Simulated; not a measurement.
**How far is PAW off for InCl?**

```
In Cl
1.0
     2.16344   -6.10764    0.00000
     2.16344    6.10764    0.00000
     0.00000    0.00000    4.43370
In Cl
2 2
Direct
  0.39030 0.60970 0.75000
  0.60970 0.39030 0.25000
  0.84043 0.15957 0.25000
  0.15957 0.84043 0.75000
```

Atom numbers follow the list: In1, In2, Cl3, Cl4.

The cell is the one relaxed in the Materials Project (mp-571555), not relaxed further here; entries there can be hypothetical.

No spin–orbit coupling, which matters for the heavy atoms here.

Levels of theory: DFT, r2SCAN, PAW with the program's default frozen-core files, scalar-relativistic; DFT, r2SCAN, all-electron PAW with datasets made for the crystal, scalar-relativistic; DFT, r2SCAN, all-electron LAPW, scalar-relativistic.

For PAW: a Γ-centred 6×6×6 k mesh, Fermi–Dirac smearing of 0.03 eV, cutoff 500 eV, no spin polarisation; the PAW files were made with PBE, and the program remakes their frozen cores for this functional. The crystal-made all-electron datasets (AE datasets) take a cutoff of 240 eV at this cell. LAPW targets a basis error of 1 meV/atom. The runs share mesh, smearing and spin set-up. Plane-wave (PAW) pressures include the program's estimate of the Pulay term.

Stress and pressure are positive in compression.

Spin–orbit coupling is left out, which moves gradients at and beside heavy atoms by some per cent and at worst by a factor of two.

Levels count from the top of the valence band.

```tsv
quantity	PAW	AE datasets	LAPW
pressure (GPa)	0.01	0.01	0.01
stress xx (GPa)	-0.07	-0.07	-0.07
stress yy (GPa)	0.10	0.10	0.09
stress zz (GPa)	0.01	0.01	0.01
force on In1, y (eV/Å)	0.034	0.034	0.034
band gap (eV)	1.339	1.338	1.338
highest filled level at Y (eV)	-1.787	-1.787	-1.787
lowest empty level at Y (eV)	2.309	2.309	2.310
highest filled level at Z (eV)	-1.332	-1.334	-1.334
lowest empty level at Z (eV)	2.477	2.476	2.476
highest filled level at A0 (eV)	-2.027	-2.028	-2.028
lowest empty level at A0 (eV)	2.601	2.600	2.600
field gradient Vzz at In1 (10²¹ V/m²)	-7.05	-7.42	–
field gradient Vzz at Cl3 (10²¹ V/m²)	0.89	0.90	–
```

PAW's pressure differs from the LAPW value by about 0.01 GPa or less. Datasets made for the crystal and LAPW share parts of one code, so their agreement isn't an independent check.

Run times: 3 timed runs behind this (inputs of 4 atoms) needed 55 to 69 s of wall time each, on one thread (processor not recorded). Launch command: `dft run input.yaml --threads 1 --pin off --max-ram 3072MiB --backend cpu --events-out ev --progress --plain --runs-dir out`. The program was a development build.
